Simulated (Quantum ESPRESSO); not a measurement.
# GeSe (Fm-3m) in Quantum ESPRESSO: reference runs

Aim: a first look at GeSe with PBE, on the cell as given and on a disturbed one, and energy against volume gives the equilibrium volume and stiffness.

Everything below comes from runs of Quantum ESPRESSO 7.5. Logs are shortened: lines on timing, memory, paths and dates and some standing lists are left out, and cuts for length are marked.

### 1 Starting point

It takes space group Fm-3m (No. 225, cubic). Conventional cell: a = 5.617 Å, b = 5.617 Å, c = 5.617 Å, α = 90.00°, β = 90.00°, γ = 90.00°. Se (site symmetry m-3m) has 6 Ge at 2.81 Å as nearest neighbours. Around Ge (site symmetry m-3m) lie 6 Se at 2.81 Å.

Measurements of this composition are mostly on another form, of space group No. 62.

### 2 Single point, PBE

Contents of pw.in:

```
&CONTROL
  calculation = 'scf'
  prefix = 'pwscf'
  outdir = './tmp'
  pseudo_dir = './pseudo'
  tprnfor = .true.
  tstress = .true.
  disk_io = 'nowf'
/
&SYSTEM
  ibrav = 0
  nat = 2
  ntyp = 2
  ecutwfc = 55
  ecutrho = 440
  nbnd = 16
  occupations = 'smearing'
  smearing = 'fd'
  degauss = 0.00367493
/
&ELECTRONS
  conv_thr = 4d-10
  electron_maxstep = 120
  mixing_beta = 0.5
/
ATOMIC_SPECIES
Se    78.9710 Se_pbe_v1.uspp.F.UPF
Ge    72.6300 ge_pbe_v1.4.uspp.F.UPF
CELL_PARAMETERS angstrom
   0.0000000000    2.8084536552    2.8084536552
   2.8084536552    0.0000000000    2.8084536552
   2.8084536552    2.8084536552    0.0000000000
ATOMIC_POSITIONS crystal
Se     0.5000000000    0.5000000000    0.5000000000
Ge     0.0000000000    0.0000000000    0.0000000000
K_POINTS automatic
8 8 8 0 0 0
```

Potentials or basis: SSSP 1.3 efficiency PBE.

The run is started by

```
OMP_NUM_THREADS=1 pw.x -in pw.in > pw.out
```

pw.out:

```text
This program is part of the open-source Quantum ESPRESSO suite
     for quantum simulation of materials; please cite
[... 6 lines left out ...]
     using ibrav=0 with symmetry is DISCOURAGED, use correct ibrav instead

     Subspace diagonalization in iterative solution of the eigenvalue problem:
     a serial algorithm will be used

     G-vector sticks info
     --------------------
     sticks:   dense  smooth     PW     G-vecs:    dense   smooth      PW
     Sum        1711     847    253                46367    16457    2733

     Using Slab Decomposition

     bravais-lattice index     =            0
     lattice parameter (alat)  =       7.5055  a.u.
     unit-cell volume          =     298.9705 (a.u.)^3
     number of atoms/cell      =            2
     number of atomic types    =            2
     number of electrons       =        20.00
     number of Kohn-Sham states=           16
     kinetic-energy cutoff     =      55.0000  Ry
     charge density cutoff     =     440.0000  Ry
     scf convergence threshold =      4.0E-10
     mixing beta               =       0.5000
     number of iterations used =            8  plain     mixing
     Exchange-correlation=  SLA  PW   PBX  PBC
                           (   1   4   3   4   0   0   0)

     celldm(1)=   7.505526  celldm(2)=   0.000000  celldm(3)=   0.000000
     celldm(4)=   0.000000  celldm(5)=   0.000000  celldm(6)=   0.000000

     crystal axes: (cart. coord. in units of alat)
               a(1) = (   0.000000   0.707107   0.707107 )
               a(2) = (   0.707107   0.000000   0.707107 )
               a(3) = (   0.707107   0.707107   0.000000 )

     reciprocal axes: (cart. coord. in units 2 pi/alat)
               b(1) = ( -0.707107  0.707107  0.707107 )
               b(2) = (  0.707107 -0.707107  0.707107 )
               b(3) = (  0.707107  0.707107 -0.707107 )

     PseudoPot. # 1 for Se read from file:
     Se_pbe_v1.uspp.F.UPF
     Pseudo is Ultrasoft + core correction, Zval =  6.0
     Generated by new atomic code, or converted to UPF format
     Using radial grid of  877 points,  6 beta functions with:
                l(1) =   0
                l(2) =   0
                l(3) =   1
                l(4) =   1
                l(5) =   2
                l(6) =   2
     Q(r) pseudized with  8 coefficients,  rinner =    1.300   1.300   1.300
                                                       1.300   1.300

     PseudoPot. # 2 for Ge read from file:
     ge_pbe_v1.4.uspp.F.UPF
     Pseudo is Ultrasoft + core correction, Zval = 14.0
     Generated by new atomic code, or converted to UPF format
     Using radial grid of  873 points,  6 beta functions with:
                l(1) =   0
                l(2) =   0
                l(3) =   1
                l(4) =   1
                l(5) =   2
                l(6) =   2
     Q(r) pseudized with  8 coefficients,  rinner =    1.400   1.400   1.400
                                                       1.400   1.400

     atomic species   valence    mass     pseudopotential
     Se                6.00    78.97100     Se( 1.00)
     Ge               14.00    72.63000     Ge( 1.00)

     48 Sym. Ops., with inversion, found

   Cartesian axes

     site n.     atom                  positions (alat units)
         1        Se     tau(   1) = (   0.7071068   0.7071068   0.7071068  )
         2        Ge     tau(   2) = (   0.0000000   0.0000000   0.0000000  )

     number of k points=    29  Fermi-Dirac smearing, width (Ry)=  0.0037
                       cart. coord. in units 2pi/alat
        k(    1) = (   0.0000000   0.0000000   0.0000000), wk =   0.0039062
        k(    2) = (   0.0883883   0.0883883  -0.0883883), wk =   0.0312500
        k(    3) = (   0.1767767   0.1767767  -0.1767767), wk =   0.0312500
        k(    4) = (   0.2651650   0.2651650  -0.2651650), wk =   0.0312500
        k(    5) = (  -0.3535534  -0.3535534   0.3535534), wk =   0.0156250
        k(    6) = (   0.1767767   0.0000000   0.0000000), wk =   0.0234375
[... 21 lines left out ...]
        k(   28) = (  -0.7071068   0.1767767   0.0000000), wk =   0.0468750
        k(   29) = (  -0.7071068   0.3535534   0.0000000), wk =   0.0234375

     Dense  grid:    46367 G-vectors     FFT dimensions: (  54,  54,  54)

     Smooth grid:    16457 G-vectors     FFT dimensions: (  36,  36,  36)

     Initial potential from superposition of free atoms

     starting charge      19.9991, renormalised to      20.0000
     Starting wfcs are   13 randomized atomic wfcs +    3 random wfcs

     Self-consistent Calculation

     iteration #  1     ecut=    55.00 Ry     beta= 0.50
     Davidson diagonalization with overlap
     ethr =  1.00E-02,  avg # of iterations =  4.8

     Threshold (ethr) on eigenvalues was too large:
     Diagonalizing with lowered threshold

     Davidson diagonalization with overlap
     ethr =  1.38E-04,  avg # of iterations =  3.0

     total energy              =    -257.27729645 Ry
     estimated scf accuracy    <       0.02705810 Ry

     iteration #  2     ecut=    55.00 Ry     beta= 0.50
     Davidson diagonalization with overlap
     ethr =  1.35E-04,  avg # of iterations =  2.0
[... 36 lines left out ...]
     total energy              =    -257.28457470 Ry
     estimated scf accuracy    <          1.8E-09 Ry

     iteration #  8     ecut=    55.00 Ry     beta= 0.50
     Davidson diagonalization with overlap
     ethr =  8.92E-12,  avg # of iterations =  2.1

     End of self-consistent calculation

          k = 0.0000 0.0000 0.0000 (  2085 PWs)   bands (ev):

   -16.8370 -16.8370 -16.8341 -16.8341 -16.8341  -6.5915   2.8396   6.0066
     6.0066   6.0066  12.4089  12.4089  12.4089  14.3200  14.3200  14.3200

          k = 0.0884 0.0884-0.0884 (  2055 PWs)   bands (ev):

   -16.8374 -16.8374 -16.8339 -16.8335 -16.8335  -6.4373   2.0943   6.0161
     6.0161   6.4922  11.6080  11.6080  11.6512  14.3345  14.7371  14.7371

          k = 0.1768 0.1768-0.1768 (  2060 PWs)   bands (ev):
[... 6 lines left out ...]
   -16.8394 -16.8394 -16.8332 -16.8301 -16.8301  -5.4331  -0.6182   6.1787
     6.1787   7.8018   9.2667   9.3381   9.3381  16.2439  17.6924  17.6924

          k =-0.3536-0.3536 0.3536 (  2060 PWs)   bands (ev):

   -16.8399 -16.8399 -16.8331 -16.8293 -16.8293  -5.1146  -1.1969   6.2507
     6.2507   8.3579   8.4956   8.9578   8.9578  17.7272  19.1878  19.8000

          k = 0.1768 0.0000 0.0000 (  2037 PWs)   bands (ev):

   -16.8382 -16.8366 -16.8344 -16.8331 -16.8331  -6.3869   2.0265   5.6518
     5.6518   7.1741  10.1508  12.4647  12.4647  13.4192  15.4016  15.4016

          k = 0.2652 0.0884-0.0884 (  2054 PWs)   bands (ev):

   -16.8395 -16.8368 -16.8344 -16.8319 -16.8316  -6.0500   1.0702   5.4273
     5.5489   7.3994   9.4121  11.8574  11.8961  13.3986  16.4023  16.6112

          k = 0.3536 0.1768-0.1768 (  2057 PWs)   bands (ev):
[... 11 lines left out ...]
   -16.8400 -16.8393 -16.8327 -16.8298 -16.8298  -5.1852  -0.8082   4.7985
     6.1432   7.5269   9.0858   9.2521  11.4192  16.3185  17.5552  18.6563

          k =-0.0884-0.2652 0.2652 (  2054 PWs)   bands (ev):

   -16.8390 -16.8387 -16.8332 -16.8315 -16.8306  -5.7058   0.1740   4.8079
     6.4540   7.9784   9.0219   9.3526  12.1162  14.9298  15.8443  18.2824

          k = 0.0000-0.1768 0.1768 (  2047 PWs)   bands (ev):

   -16.8382 -16.8375 -16.8338 -16.8330 -16.8321  -6.1908   1.3232   5.2643
     6.3602   7.3118  10.2019  10.2615  12.4264  14.3417  14.8801  16.3139

          k = 0.3536 0.0000 0.0000 (  2045 PWs)   bands (ev):

   -16.8415 -16.8355 -16.8354 -16.8306 -16.8306  -5.8278   1.0232   4.9415
     4.9415   6.0662  10.6139  12.2063  12.9094  12.9094  17.6369  17.9497

          k = 0.4419 0.0884-0.0884 (  2060 PWs)   bands (ev):

   -16.8431 -16.8357 -16.8353 -16.8295 -16.8291  -5.4057   0.3874   4.4528
     4.7492   5.2274  11.6673  12.1738  12.4877  12.9537  19.0250  19.2549

          k =-0.1768-0.5303 0.5303 (  2067 PWs)   bands (ev):

   -16.8433 -16.8367 -16.8339 -16.8295 -16.8284  -4.9805  -0.3600   3.6193
     4.8956   5.5676  11.4235  11.4492  12.9591  13.7119  19.0117  20.2322

          k =-0.0884-0.4419 0.4419 (  2062 PWs)   bands (ev):

   -16.8421 -16.8379 -16.8321 -16.8304 -16.8291  -4.8981  -0.6268   3.2944
     5.3687   6.2620  10.4108  10.6434  13.3868  15.7049  17.0870  18.0689

          k = 0.0000-0.3536 0.3536 (  2065 PWs)   bands (ev):

   -16.8402 -16.8387 -16.8321 -16.8306 -16.8304  -5.2501  -0.3239   3.6911
     6.0488   7.2382   9.5576   9.6633  13.1769  15.7887  16.5580  18.1896

          k = 0.5303 0.0000 0.0000 (  2068 PWs)   bands (ev):

   -16.8455 -16.8363 -16.8344 -16.8281 -16.8281  -5.1389   0.6584   3.4145
     4.3632   4.3632  11.4130  13.5240  13.5938  13.5938  18.6122  20.0703

          k =-0.0884-0.6187 0.6187 (  2064 PWs)   bands (ev):

   -16.8461 -16.8359 -16.8347 -16.8278 -16.8275  -4.8575   0.4543   2.4688
     4.3418   4.5745  11.6831  13.1227  13.3765  14.5931  20.0127  20.2038

          k = 0.0000-0.5303 0.5303 (  2065 PWs)   bands (ev):

   -16.8446 -16.8361 -16.8341 -16.8289 -16.8280  -4.7509  -0.1049   2.4032
     4.6923   5.2696  11.8474  11.9447  13.5806  14.5478  18.4525  19.3234

          k =-0.7071 0.0000 0.0000 (  2044 PWs)   bands (ev):

   -16.8474 -16.8367 -16.8340 -16.8271 -16.8271  -4.7985   0.9845   1.9324
     4.1502   4.1502  11.1430  13.9591  13.9591  15.2763  19.2124  21.5477

          k = 0.3536 0.1768 0.0000 (  2054 PWs)   bands (ev):

   -16.8408 -16.8369 -16.8343 -16.8307 -16.8303  -5.6630   0.4164   4.5082
     5.6707   6.7017  10.0837  10.8350  12.5932  13.7051  17.2377  18.3472

          k =-0.2652-0.4419 0.6187 (  2060 PWs)   bands (ev):

   -16.8416 -16.8377 -16.8332 -16.8302 -16.8292  -5.1729  -0.3640   4.0506
     4.9633   6.9838   9.5207  11.2279  12.6993  14.4848  18.3359  18.7537

          k =-0.1768-0.3536 0.5303 (  2062 PWs)   bands (ev):
[... 6 lines left out ...]
   -16.8443 -16.8357 -16.8350 -16.8290 -16.8281  -5.0392   0.1308   3.4964
     3.9048   5.7015  11.3741  12.2825  13.2172  13.9482  19.1326  19.7153

          k =-0.0884-0.4419 0.6187 (  2070 PWs)   bands (ev):

   -16.8440 -16.8366 -16.8335 -16.8301 -16.8276  -4.7802  -0.1860   2.8671
     3.6778   6.5588  10.2283  12.9596  13.9348  14.3516  17.0670  21.0619

          k = 0.0000-0.3536 0.5303 (  2064 PWs)   bands (ev):

   -16.8428 -16.8374 -16.8318 -16.8314 -16.8282  -4.8442  -0.3785   3.0556
     4.0819   7.2547   9.3106  12.4624  13.6974  15.6003  16.0127  19.6237

          k =-0.7071 0.1768 0.0000 (  2064 PWs)   bands (ev):

   -16.8459 -16.8353 -16.8351 -16.8285 -16.8271  -4.7484   0.3935   2.1685
     3.6844   5.4616  11.8595  12.0744  14.2609  14.8950  18.6024  20.2760

          k =-0.7071 0.3536 0.0000 (  2048 PWs)   bands (ev):

   -16.8440 -16.8367 -16.8319 -16.8319 -16.8271  -4.6951  -0.0333   2.8258
     2.8258   7.3908   9.4451  13.8567  13.8567  15.5682  15.5682  20.9240

     the Fermi energy is     8.4268 ev

!    total energy              =    -257.28457470 Ry
     estimated scf accuracy    <          1.8E-11 Ry
     smearing contrib. (-TS)   =      -0.00005822 Ry
     internal energy E=F+TS    =    -257.28451648 Ry

     The total energy is F=E-TS. E is the sum of the following terms:
     one-electron contribution =    -136.17737941 Ry
     hartree contribution      =      84.27868008 Ry
     xc contribution           =     -87.92640450 Ry
     ewald contribution        =    -117.45941265 Ry

     convergence has been achieved in   8 iterations

     Forces acting on atoms (cartesian axes, Ry/au):

     atom    1 type  1   force =    -0.00000000   -0.00000000    0.00000000
     atom    2 type  2   force =     0.00000000    0.00000000   -0.00000000

     Total force =     0.000000     Total SCF correction =     0.000000

     Computing stress (Cartesian axis) and pressure

          total   stress  (Ry/bohr**3)                   (kbar)     P=       14.43
   0.00009811   0.00000000   0.00000000           14.43        0.00        0.00
   0.00000000   0.00009811   0.00000000            0.00       14.43        0.00
   0.00000000   0.00000000   0.00009811            0.00        0.00       14.43

=------------------------------------------------------------------------------=
   JOB DONE.
=------------------------------------------------------------------------------=
```

Run time: 31 s. Hardware: 1 thread of Intel Xeon Platinum 8259CL at 2.50GHz (Skylake/Cascade Lake), shared host; peak memory 0.23 GiB.

What came out:

| Quantity | Value |
| --- | --- |
| Free energy | -3500.5350 eV |
| Pressure | 1.4 GPa |
| Band gap on the k mesh | 0.14 eV, direct |

Levels at points of the mesh, in eV from the valence-band top:
| k point | band 7 | band 8 | band 9 | band 10 | band 11 | band 12 | band 13 | band 14 |
| --- | --- | --- | --- | --- | --- | --- | --- | --- |
| (0.00, 0.00, 0.00) | -5.52 | -2.35 | -2.35 | -2.35 | 4.05 | 4.05 | 4.05 | 5.96 |
| (0.00, 0.00, -0.50) | -9.55 | -2.11 | -2.11 | 0.00 | 0.14 | 0.60 | 0.60 | 9.37 |
| (0.00, -0.50, -0.50) | -7.37 | -6.43 | -4.21 | -4.21 | 2.79 | 5.60 | 5.60 | 6.92 |

[end of part 1 of 2]
